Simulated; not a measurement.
# CrB₂: which magnetic state is lowest?

The calculation used an electronic-structure code, DFT PBE, scalar-relativistic, plane waves, PAW.

```xyz
3
Lattice="2.9700 0.0000 0.0000 -1.4850 2.5721 0.0000 0.0000 0.0000 3.0700" Properties=species:S:1:pos:R:3 pbc="T T T"
Cr    0.0000    0.0000    0.0000
B     0.0000    1.7147    1.5350
B     1.4850    0.8574    1.5350
```

| Property | Result |
| --- | --- |
| plane-wave cutoff | 420 eV |
| Γ-centred k-mesh | 18×18×14 |
| occupation rule | Gaussian smearing, 0.1 eV |
| list of starting moments (μB, in atom order) | 3 0 0 |
| check for lower electronic states after the SCF | off |

Each order was relaxed in cell and atoms. A propagation vector, in units of the reciprocal vectors, doubles the cell, which takes an equally dense mesh. Site moments are spin moments in atom-centred spheres that scale with the neighbour distance. The states are those that the runs reached from these starts; a lower one can exist.

Q: Starts tried: no spin; ferromagnetic; antiferromagnetic, doubled cell, propagation vector (0, 1/2, 0). Which state comes out lowest, and what are the moments?

A: The lowest state is antiferromagnetic, reached from the start “antiferromagnetic, doubled cell, propagation vector (0, 1/2, 0)”, with site moments (μB) Cr +1.19, Cr -1.19.

```json
{"start": "no spin", "ends": "non-magnetic", "energy above lowest (meV/atom)": "30.0", "site moments (μB)": "none over 0.05", "gap on mesh (eV)": "metal", "volume (Å³/atom)": "7.51"}
{"start": "ferromagnetic", "ends": "ferromagnetic", "energy above lowest (meV/atom)": "14.8", "site moments (μB)": "Cr +1.00", "gap on mesh (eV)": "metal", "volume (Å³/atom)": "7.65"}
{"start": "antiferromagnetic, doubled cell, propagation vector (0, 1/2, 0)", "ends": "antiferromagnetic", "energy above lowest (meV/atom)": "0.00", "site moments (μB)": "Cr +1.19, Cr -1.19", "gap on mesh (eV)": "metal", "volume (Å³/atom)": "7.69"}
```

Cost: 3 runs of about 4.4 core-minutes in all, on Arm Neoverse V2 (shared hosts).